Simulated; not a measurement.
A 7-atom cell of SnSb2Te4 started from a crystallographic database, relaxed with r2SCAN. The symmetry is R-3m (No. 166, trigonal); a = 4.355 Å, c = 43.170 Å in the conventional setting, 33.76 Å³ an atom. Sn is surrounded by 6 Te at 3.15 Å; Sb is surrounded by 6 Te at 3.01–3.21 Å; Te is surrounded by 3 Sb at 3.01 Å; Te is surrounded by 3 Sn at 3.15 Å and 3 Sb at 3.21 Å.

```cif
data_structure
_symmetry_space_group_name_H-M 'P 1'
_symmetry_Int_Tables_number 1
_cell_length_a 14.6081
_cell_length_b 14.6081
_cell_length_c 14.6081
_cell_angle_alpha 17.145
_cell_angle_beta 17.145
_cell_angle_gamma 17.145
_cell_volume 236.35
loop_
_atom_site_label
_atom_site_type_symbol
_atom_site_fract_x
_atom_site_fract_y
_atom_site_fract_z
_atom_site_occupancy
Sn1 Sn 0.00000 0.00000 0.00000 1
Sb1 Sb 0.42323 0.42323 0.42323 1
Sb2 Sb 0.57677 0.57677 0.57677 1
Te1 Te 0.12810 0.12810 0.12810 1
Te2 Te 0.87190 0.87190 0.87190 1
Te3 Te 0.28956 0.28956 0.28956 1
Te4 Te 0.71044 0.71044 0.71044 1
```

The questions ask for values computed with a PAW code on this geometry. Non-magnetic throughout; all numbers are computed.

Problem. What gap does r2SCAN give, and where are the band edges?

Solution. The r2SCAN gap is direct at T: 0.59 eV.

Problem. How does the gap change from r2SCAN to PBE+SOC (8×8×8)?

Solution. The PBE+SOC gap is indirect, 0.19 eV (k = (0.266, 0.266, 0.469) to T), below the direct gap of 0.22 eV at T. The gap differs by -0.40 eV from r2SCAN's.

Problem. Estimate the gap with PBE0 on 4×4×4.

Solution. PBE0 gives a direct gap of 1.21 eV at T. The gap differs by +0.62 eV from r2SCAN's.

Only the levels marked +SOC include spin-orbit coupling.

Coordinates of k points refer to the reciprocal vectors of the primitive cell of the runs.

PBE's own run along the path (0.45 eV) came before the search for the edges and missed one, so it isn't listed.

Timing: 6 timed runs behind this (inputs of 7 atoms) needed 25 s to 3.7 min of wall time each (median 74 s), on 2 threads of AMD EPYC 7R13 (Zen 3), plus one NVIDIA H100 GPU for 2 of the runs. For example: PBE band structure, 41 s on 2 threads; r2SCAN single point, 52 s on 2 threads; PBE relaxation, 95 s on 2 threads; r2SCAN relaxation, 2.5 min on 2 threads; PBE0 single point, 3.7 min on one NVIDIA H100 GPU, with 2 threads. This isn't a like-for-like benchmark. The hosts were shared with other jobs. The program was a development build.
